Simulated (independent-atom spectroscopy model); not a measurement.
Electron backscattering and penetration of Rb₂SnBr₆

Material: Rb₂SnBr₆, density 4.076 g/cm³ (from a DFT-relaxed cell). Monte Carlo simulation with 6000 electron tracks, free-atom Dirac elastic cross sections and the Joy-Luo stopping power; no straggling, secondaries or channelling.

Beam tilt 0° from the normal.

```csv
beam (keV),backscatter coefficient,mean exit energy / beam energy,depth holding 99 % of tracks (nm),median deposition depth (nm),radius holding 90 % of exits (nm)
2,0.35,0.71,72,21,31
7,0.35,0.71,430,130,230
15,0.35,0.72,1400,440,780
```

Run: 0.79 s of CPU time on 1 thread of Intel(R) Xeon(R) Processor @ 2.60GHz (shared host), peak memory 0.87 GiB.
